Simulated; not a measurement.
# In2Pt (Damiaoite) (Fm-3m): reference runs

Reference runs on In2Pt (Damiaoite): the cell as given.

Program: an electronic-structure code. These are calculated values, not measurements. Logs are shortened: lines on timing, memory, paths and dates and some standing lists are left out, and cuts for length are marked.

### Step 1. Starting point

It takes space group Fm-3m (No. 225, cubic). Conventional cell: a = 6.364 Å, b = 6.364 Å, c = 6.364 Å, α = 90.00°, β = 90.00°, γ = 90.00°. Pt (site symmetry m-3m) has 8 In at 2.76 Å as nearest neighbours. Around In (site symmetry -43m) lie 4 Pt at 2.76 Å.

### Step 2. Single point, PBE

input.yaml

```yaml
crystal:
  lattice:
    - [0.0, 3.182, 3.182]
    - [3.182, 0.0, 3.182]
    - [3.182, 3.182, 0.0]
  atoms:
    - { symbol: Pt, position: [0.0, 0.0, 0.0] }
    - { symbol: In, position: [0.75, 0.75, 0.75] }
    - { symbol: In, position: [0.25, 0.25, 0.25] }
kpoints:
  mp_grid: { grid: [7, 7, 7] }
scf:
  occupations: { method: fermi_dirac, width: 0.05 }
hamiltonian:
  xc: pbe
  pseudopotentials: { kind: all_electron, lapw: { basis_error: 0.001 } }
output:
  forces: true
  stress: true
  eigenvalues: true
  populations: true
```

Potentials or basis: all-electron LAPW, scalar-relativistic.

Started as:

```bash
$ dft run input.yaml --threads 2 --pin off --max-ram 6144MiB --backend cpu --events-out ev --progress --plain --runs-dir out
```

The program printed:

```text
Warning: RAYON_NUM_THREADS=2 ignored (pool sized by the plan → 2); use --threads N
Pt: projections on atomic orbitals take those of the free atom 1s2 2s2 2p6 3s2 3p6 3d10 4s2 4p6 4d10 4f14 5s2 5p6 5d9 6s1, of charge +0.00 (hamiltonian.pseudopotentials.projection_atoms)
In: projections on atomic orbitals take those of the free atom 1s2 2s2 2p6 3s2 3p6 3d10 4s2 4p6 4d10 5s2 5p1, of charge +0.00 (hamiltonian.pseudopotentials.projection_atoms)
LAPW: plane waves up to 8.441 Å⁻¹, error target 1.0e-3 eV per atom; small_component_spin mean_spin; In in spheres of 1.372 Å, 21 of its electrons in bands, Dirac shells []; Pt in spheres of 1.384 Å, 42 of its electrons in bands, Dirac shells [] (how accurate: hamiltonian.pseudopotentials.lapw.basis_error, Limitations)
Engine: dft, aarch64-unknown-linux-gnu
Pseudopotentials: kind: all_electron
Pseudopotential: Pt, LAPW, valence charge 42, lapw/all_electron/scalar/gaussian/Pt, Koelling and Harmon's equation, gaussian nucleus
Pseudopotential: In, LAPW, valence charge 21, lapw/all_electron/scalar/gaussian/In, Koelling and Harmon's equation, gaussian nucleus
Functional definition: PBE
  parameter kappa = 0.804
  parameter beta = 0.06672455060314922
  exchange = pbe_x(kappa = kappa, mu = beta*pi^2/3)
  correlation = pbe_c(beta = beta)
Crystal: 3 atoms, lattice volume = 64.436 Å³
Basis set: ecut = 271.48613040812796 eV, 645 PW (Γ), exchange–correlation at level 2
Bands: 51, of which v1, the nominal top of the filled ones, is band 42 counted from 1 (41 counted from 0)
Symmetry: 48 space group operations
Space group: Fm-3m (ITA 225), of the structure as read, at distance tolerance 4.0e-5 Å
k-points: 20 of 343
Non-local potential: Pt, projectors of the file, none
Non-local potential: In, projectors of the file, none
Initial density: superposition of atomic densities (chi_scale 0.1, normalization cell, long waves kept (reshape's long-wave potential 0.00 eV rms))
Initial wavefunctions: plane waves of lowest kinetic energy (no species holds an atomic orbital)
Functional: x = pbe(κ = 0.804, μ = 0.2195149727645171), c = pbe(β = 0.06672455060314922)
iter 1 solved again at ethr=2.45e-4 eV; its pass at ethr=1.00e-1 eV (dr2=2.06e-1 eV) is discarded
SCF iter   1: F=—  HF=-821050.894789 eV  |F-HF|=—  |Δ(HF+E_count)|=         —  Δρ=2.00e-2  dr2=2.06e-1  ethr=2.45e-4  ⟨swp⟩=2.8  Hψ=6450  notcnv=0
preconditioner: auto → LDOS  [insulator: Δε(μ)=0.125 eV  Ē_g=16.205 eV  σ=0.050 eV  W_gap=0.54  n_scr=26 (ndim 8)  ℏωp=27.8 eV  f_vac=0.094  D(μ)=1.78/eV (n_scr^D=14)  ε∞_Penn≈3.9  β→1.0]
iter 2 solved again at ethr=1.17e-5 eV; its pass at ethr=2.45e-4 eV (dr2=9.79e-3 eV) is discarded
SCF iter   2: F=—  HF=-821050.780250 eV  |F-HF|=—  |Δ(HF+E_count)|=   1.15e-1  Δρ=3.96e-3  dr2=9.81e-3  ethr=1.17e-5  ⟨swp⟩=2.0  Hψ=5185  notcnv=0
SCF iter   3: F=—  HF=-821050.637460 eV  |F-HF|=—  |Δ(HF+E_count)|=   1.43e-1  Δρ=3.55e-3  dr2=7.58e-3  ethr=1.17e-5  ⟨swp⟩=3.0  Hψ=3447  notcnv=0
SCF iter   4: F=—  HF=-821050.618994 eV  |F-HF|=—  |Δ(HF+E_count)|=         —  Δρ=1.49e-3  dr2=1.16e-3  ethr=9.02e-6  ⟨swp⟩=2.0  Hψ=2910  notcnv=0
the basis was enlarged: its passes take 211.7 KiB over the memory plan, 2 of 2 planned eigensolver slots
SCF iter   5: F=—  HF=-821050.619392 eV  |F-HF|=—  |Δ(HF+E_count)|=   3.98e-4  Δρ=3.34e-4  dr2=9.21e-5  ethr=1.38e-6  ⟨swp⟩=3.0  Hψ=2934  notcnv=0
SCF iter   6: F=—  HF=-821050.619474 eV  |F-HF|=—  |Δ(HF+E_count)|=   8.25e-5  Δρ=6.57e-5  dr2=5.33e-6  ethr=1.10e-7  ⟨swp⟩=3.0  Hψ=2996  notcnv=0
SCF iter   7: F=—  HF=-821050.619470 eV  |F-HF|=—  |Δ(HF+E_count)|=   4.57e-6  Δρ=3.18e-5  dr2=1.10e-6  ethr=6.34e-9  ⟨swp⟩=3.0  Hψ=2978  notcnv=0
SCF iter   8: F=—  HF=-821050.619470 eV  |F-HF|=—  |Δ(HF+E_count)|=   5.95e-7  Δρ=9.61e-6  dr2=1.05e-7  ethr=1.31e-9  ⟨swp⟩=3.0  Hψ=3001  notcnv=0
SCF iter   9: F=-821050.619470 eV  HF=-821050.619470 eV  |F-HF|=4.31e-9  |Δ(HF+E_count)|=   5.18e-8  Δρ=2.28e-6  dr2=5.43e-9  ethr=1.25e-10  ⟨swp⟩=3.0  Hψ=3005  notcnv=0
SCF 1 converged in 9 iterations: F = -821050.619470 eV  dr2 = 5.43e-9
SCF converged after 9 iterations
Free energy (F): -821050.619470 eV
Harris-Foulkes:  -821050.619470 eV  (|F-HF|=4.31e-9)
Internal energy: -821050.606379 eV  (E = F + TS)
E sigma→0 (E₀):  -821050.612925 eV
Entropy (-TS):   -0.013092 eV (-4.364 meV/atom)
Fermi energy:    17.595528 eV
--- Per-component energies (eV) ---
  E_band       = -4696.747129
  E_kinetic    = 904869.924803
  E_xc         = -18403.033562
  E_electrostatic = -1707517.497619  (all electrons and nuclei)
  E_smearing   = -0.013092  (= −TS)
  E_closure    = 0.000000  (closes the sum)
  E_atoms      = -821038.070154  (free atoms, spherical and without spin; not in F)
  Σ components = -821050.619470   (vs F -821050.619470, Δ=0.00e0)
  Basis errors (estimates in eV, not in F): energy 3.5e-4 per atom: plane waves 3.1e-4 (1.7e-4 summed), levels above the bands 6.4e-91, relativity 5.7e-8, radial functions 3.7e-5, core shells 2.4e-7; eigenvalues (radial functions only) 1.4e-6; not estimated: angular momenta, meshes, grids; target (lapw.basis_error) 1.0e-3; muffin-tin radii In 1.372 Å, Pt 1.384 Å
--- Forces (eV/Å), atoms counted from 1 ---
  atom   1  Pt    -0.00000000     0.00000000     0.00000000
  atom   2  In     0.00000000    -0.00000000    -0.00000000
  atom   3  In     0.00000000     0.00000000     0.00000000
  max |Σ_I F_I| component: 2.78e-17 eV/Å
--- Stress (GPa, compression-positive) ---
        5.583138       0.000000       0.000000
        0.000000       5.583138       0.000000
        0.000000       0.000000       5.583138
  P = ⅓ Tr σ = 5.5831 GPa (55.831 kbar)
--- Band table (eV; the first three rows and the last of 20) ---
  k-point 0: bands = ["-285.5317", "-285.5317", "-285.5317", "-285.5013", "-285.5013", "-97.6946", "-97.6936", "-80.7354", "-56.1836", "-56.1836", "-56.1836", "-56.1768", "-56.1768", "-56.1768", "-49.2809", "-49.2588", "-49.2588", "-49.2588", "-49.2414", "-49.2414", "-49.2414", "-34.9850", "-34.9850", "-34.9850", "2.8236", "2.8236", "3.0125", "3.0125", "3.0125", "3.3367", "3.3367", "3.3367", "3.5707", "3.5707", "7.6503", "13.3514", "13.3514", "13.3514", "14.7184", "14.7184", "18.6666", "22.0557", "22.0557", "22.0557", "22.3633", "22.3633", "22.3633", "23.3329", "23.6587", "23.6587", "23.6587"]
  k-point 1: bands = ["-285.5317", "-285.5317", "-285.5317", "-285.5013", "-285.5013", "-97.6946", "-97.6937", "-80.7354", "-56.1832", "-56.1832", "-56.1832", "-56.1771", "-56.1771", "-56.1771", "-49.2809", "-49.2588", "-49.2588", "-49.2588", "-49.2414", "-49.2414", "-49.2414", "-34.9851", "-34.9850", "-34.9850", "2.8593", "2.8593", "3.0120", "3.0291", "3.0291", "3.3220", "3.3220", "3.3300", "3.5306", "3.5306", "7.9105", "13.0453", "13.4511", "13.4511", "14.6715", "14.6715", "18.4259", "19.9483", "20.9764", "20.9764", "22.7906", "22.9359", "22.9359", "23.3077", "24.1082", "24.1082", "26.0975"]
  k-point 2: bands = ["-285.5317", "-285.5317", "-285.5317", "-285.5013", "-285.5013", "-97.6944", "-97.6938", "-80.7354", "-56.1823", "-56.1823", "-56.1823", "-56.1781", "-56.1781", "-56.1780", "-49.2809", "-49.2588", "-49.2588", "-49.2588", "-49.2414", "-49.2414", "-49.2414", "-34.9854", "-34.9850", "-34.9850", "2.9589", "2.9589", "3.0312", "3.0754", "3.0754", "3.2798", "3.2798", "3.2916", "3.4217", "3.4217", "8.6597", "12.3751", "13.6539", "13.6539", "14.6257", "14.6257", "16.3148", "19.8864", "19.8864", "20.1927", "21.9681", "22.6916", "22.6916", "24.4821", "25.5948", "25.5948", "29.7044"]
  k-point 19: bands = ["-285.5317", "-285.5317", "-285.5317", "-285.5013", "-285.5013", "-97.6941", "-97.6941", "-80.7354", "-56.1845", "-56.1840", "-56.1811", "-56.1793", "-56.1764", "-56.1759", "-49.2809", "-49.2588", "-49.2588", "-49.2588", "-49.2414", "-49.2414", "-49.2414", "-34.9855", "-34.9854", "-34.9850", "2.9961", "3.0027", "3.0168", "3.0986", "3.1865", "3.1973", "3.2361", "3.3021", "3.3379", "3.3881", "11.4609", "11.7561", "12.9405", "13.5726", "14.4359", "14.6195", "15.0910", "15.3586", "16.8278", "21.3010", "23.1892", "23.8069", "24.9151", "26.5236", "28.4693", "29.0749", "29.9138"]
--- Löwdin populations: 3 sites ---
  site symbol       q [e]
     0     Pt     77.7554
     1     In     49.0699
     2     In     49.0699
  spilling = 0.000595 (of n_electrons = 176.000000)
```

Wall time 11 s (2 threads of Arm Neoverse V1, shared host); peak memory 0.43 GiB.

Results:

```
Free energy            : -821050.6195 eV
Pressure               : 5.6 GPa
Band gap on the k mesh : none (metal or under the smearing width)
Loewdin charges        : Pt +0.24; In -0.07 e
```

Levels at points of the mesh, in eV from the Fermi level:
```tsv
k point	band 39	band 40	band 41	band 42	band 43	band 44	band 45	band 46
(0.00, 0.00, 0.00)	-2.88	-2.88	1.07	4.46	4.46	4.46	4.77	4.77
```
